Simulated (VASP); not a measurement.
Set up this calculation in VASP 6.6.1, as the native input.

* Task: band structure
* Functional: PBE
* Potentials or basis: VASP PAW PBE potentials, release 64 (Se, Ge)
* Cutoff: 500 eV
* k mesh: 3 × 7 × 6
* Occupations: fermi-dirac, width 0.05 eV
* Spin: no spin polarisation
* Further INCAR settings: ALGO = Fast; EDIFF = 1e-06

GeSe:

```
Se Ge
1.0
    10.79000    0.00000    0.00000
     0.00000    3.82000    0.00000
     0.00000    0.00000    4.38000
Se Ge
4 4
Direct
  0.14800 0.25000 0.50300
  0.64800 0.25000 0.99700
  0.35200 0.75000 0.00300
  0.85200 0.75000 0.49700
  0.87900 0.25000 0.10600
  0.37900 0.25000 0.39400
  0.62100 0.75000 0.60600
  0.12100 0.75000 0.89400
```

The input as run:

POSCAR

```
GeSe
1.0
   10.7900000000      0.0000000000      0.0000000000
    0.0000000000      3.8200000000      0.0000000000
    0.0000000000      0.0000000000      4.3800000000
Se Ge
4 4
Direct
    0.1480000000      0.2500000000      0.5030000000
    0.6480000000      0.2500000000      0.9970000000
    0.3520000000      0.7500000000      0.0030000000
    0.8520000000      0.7500000000      0.4970000000
    0.8790000000      0.2500000000      0.1060000000
    0.3790000000      0.2500000000      0.3940000000
    0.6210000000      0.7500000000      0.6060000000
    0.1210000000      0.7500000000      0.8940000000
```

INCAR.step1

```
SYSTEM = GeSe
  PREC = Accurate
  ENCUT = 500
  EDIFF = 1E-6
  ISMEAR = -1
  SIGMA = 0.05
  LREAL = .FALSE.
  LASPH = .TRUE.
  NELM = 80
  ALGO = Fast
  ISIF = 2
  LWAVE = .FALSE.
  LCHARG = .TRUE.
  GGA = PE
```

KPOINTS.step1

```
regular mesh
0
G
  3 7 6
  0 0 0
```

INCAR.step2

```
SYSTEM = GeSe
  PREC = Accurate
  ENCUT = 500
  EDIFF = 1E-6
  ISMEAR = 0
  SIGMA = 0.05
  LREAL = .FALSE.
  LASPH = .TRUE.
  NELM = 80
  ALGO = Fast
  ISIF = 2
  LWAVE = .FALSE.
  LCHARG = .FALSE.
  GGA = PE
  ICHARG = 11
```

KPOINTS.step2

```
path GXSYGZURTZ,YT,UX,SR
10
line-mode
reciprocal
 0.0000000000  0.0000000000  0.0000000000  G
 0.0000000000  0.5000000000  0.0000000000  X

 0.0000000000  0.5000000000  0.0000000000  X
 0.0000000000  0.5000000000  0.5000000000  S

 0.0000000000  0.5000000000  0.5000000000  S
 0.0000000000  0.0000000000  0.5000000000  Y

 0.0000000000  0.0000000000  0.5000000000  Y
 0.0000000000  0.0000000000  0.0000000000  G

 0.0000000000  0.0000000000  0.0000000000  G
 0.5000000000  0.0000000000  0.0000000000  Z

 0.5000000000  0.0000000000  0.0000000000  Z
 0.5000000000  0.5000000000  0.0000000000  U

 0.5000000000  0.5000000000  0.0000000000  U
 0.5000000000  0.5000000000  0.5000000000  R

 0.5000000000  0.5000000000  0.5000000000  R
 0.5000000000  0.0000000000  0.5000000000  T

 0.5000000000  0.0000000000  0.5000000000  T
 0.5000000000  0.0000000000  0.0000000000  Z

 0.0000000000  0.0000000000  0.5000000000  Y
 0.5000000000  0.0000000000  0.5000000000  T

 0.5000000000  0.5000000000  0.0000000000  U
 0.0000000000  0.5000000000  0.0000000000  X

 0.0000000000  0.5000000000  0.5000000000  S
 0.5000000000  0.5000000000  0.5000000000  R
```

Potentials or basis: VASP PAW PBE potentials, release 64 (Se, Ge).

The run is started by

```bash
$ cat potpaw_PBE.64/Se/POTCAR potpaw_PBE.64/Ge/POTCAR > POTCAR
$ cp INCAR.step1 INCAR
$ cp KPOINTS.step1 KPOINTS
$ mpirun -np 1 vasp_std > vasp.out
$ cp INCAR.step2 INCAR
$ cp KPOINTS.step2 KPOINTS
$ mpirun -np 1 vasp_std > vasp.out
```

It gave:

```
Band gap on the k mesh  : 0.63 eV, indirect (least direct gap 0.72 eV)
Band gap along the path : 0.63 eV, indirect (least direct gap 0.72 eV)
```

Caveat: the log is that of the step along the path at fixed density, whose energy, stress, charges and moments have no meaning.

It took 5.2 min on 1 thread of Intel(R) Xeon(R) Platinum 8488C (Sapphire Rapids) (shared host), peak memory 0.55 GiB.
